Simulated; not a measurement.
# Which way does CdBr2 + CaCl2 ⇌ CdCl2 + CaBr2 run?

Plane-wave DFT with scalar-relativistic PAW potentials, cutoff 500 eV, Γ-centred meshes chosen by cell and gap, Gaussian smearing with energies taken to zero width. Every cell was relaxed (cell and atoms) in a run of its own, within the symmetry of its start. Functional: r2SCAN.

Total energies hold large constants for each element; a whole number of eV per atom of each element is taken off below, which cancels in a balanced reaction.

```tsv
compound	lowest structure computed	structures tried	V (Å³/atom)	gap on mesh (eV)	E (eV per formula unit, common shift removed)
CdBr2	R-3m	2	30.48	3.52	-3.0971
CaCl2	Pnnm	4	28.08	6.02	-6.9276
CdCl2	R-3m	2	26.10	4.22	-3.3495
CaBr2	Pnnm	2	33.03	5.17	-6.3066
```

Problem. Work out the reaction energy at 0 K.

Solution. ΔE = E(CdCl2) + E(CaBr2) − E(CdBr2) − E(CaCl2) = 0.369 eV, or 36 kJ per mole of reaction (61 meV/atom). The left side is lower: Cd takes Br and Ca takes Cl. Pauling's electronegativities (Ca 1.0, Cd 1.69; Br 2.96, Cl 3.16) would pair Ca with Cl, the most ionic bond; the result follows that. All four are computed as solids; where they are solids at ordinary conditions entropy changes little. A lower structure that wasn't tried would shift the value, and mixed crystals may lie lower than either side.

The gap is read on a mesh, which can miss the band edges, so it can be too wide. Each cell of CdBr2, CdCl2 holds layers, and r2SCAN describes their binding at middle range but leaves out its long-range dispersion part.

Timing: 4 timed runs behind this (r2SCAN cell relaxation; inputs of 3 to 6 atoms) needed 8.4 s to 2.6 min of wall time each, on 1 to 2 threads of various AMD EPYC, Arm Neoverse and Intel Xeon processors. Launch command of the longest: `dft run input.yaml --threads 1 --pin off --max-ram 2560MiB --backend cpu --events-out ev --progress --plain --runs-dir out`. The hosts were shared, so the times are rough. The program was a development build.
